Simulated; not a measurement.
# BaAu2: enthalpy against pressure

BaAu2, P6/mmm, a = 4.784 Å, c = 4.109 Å. The structure is a COD entry; whether it is the stable form wasn't checked. The program: PBEsol, PAW, 420 eV, Γ-centred 12×12×10 mesh on 3 atoms, Gaussian smearing 0.10 eV; no spin polarisation. Cell and atoms are relaxed at each pressure, and no other structure is tried, so the rows at high pressure may lie past a change of phase. y is the enthalpy over the state at zero pressure; there V0 = 27.144 Å³/atom. The pressures are the targets, met within 0.04 GPa.

| P (GPa) | y (eV/atom) |
| --- | --- |
| -3.0 | -0.5267 |
| 0.0 | 0.0000 |
| 3.0 | 0.4920 |
| 8.0 | ? |
| 15.0 | 2.2314 |
| 30.0 | 4.1075 |
| 60.0 | 7.4537 |

Q: Fit y = c1 P + c2 P² + c3 P³ to the other rows, say what c1 and c2 mean, and predict the missing value.

A: Least squares on the rows shown. y = 0.16654 P − 0.0012795 P² + 9.5741×10⁻⁶ P³. Since dH/dP = V, c1 is V0: 0.16654 eV/GPa × 160.2 = 26.680 Å³ against 27.144; c2 = −V0/(2B0) gives B0 = 65 GPa, where a Birch–Murnaghan fit to the volumes of the same runs (not shown) gives 43 GPa: a cubic over this range folds the higher terms into c2. Above P = −c2/(3 c3) = 45 GPa the cubic's slope, the volume, would rise with pressure, so the form fails there. At P = 8.0 the fit asked for gives 1.2553 eV/atom. The run gave 1.2540 eV/atom, so the fit is 0.0013 eV/atom too high, within the rms miss on the fitted rows (0.0088 eV/atom).

The mesh isn't the same in all rows (12×12×10, 12×12×12, 12×12×14). Spin–orbit coupling is left out, which can shift energies with elements as heavy as these.

Timing: 7 of the runs behind this (inputs of 3 atoms) needed 65 to 90 s of wall time each (median 79 s), on one thread of Arm Neoverse V2. For example: PBEsol cell relaxation, 65 s. Launch command: `dft run input.yaml --threads 1 --pin off --max-ram 2560MiB --backend cpu --events-out ev --progress --plain --runs-dir out`. The hosts were shared, so the times are rough. The program was a development build.
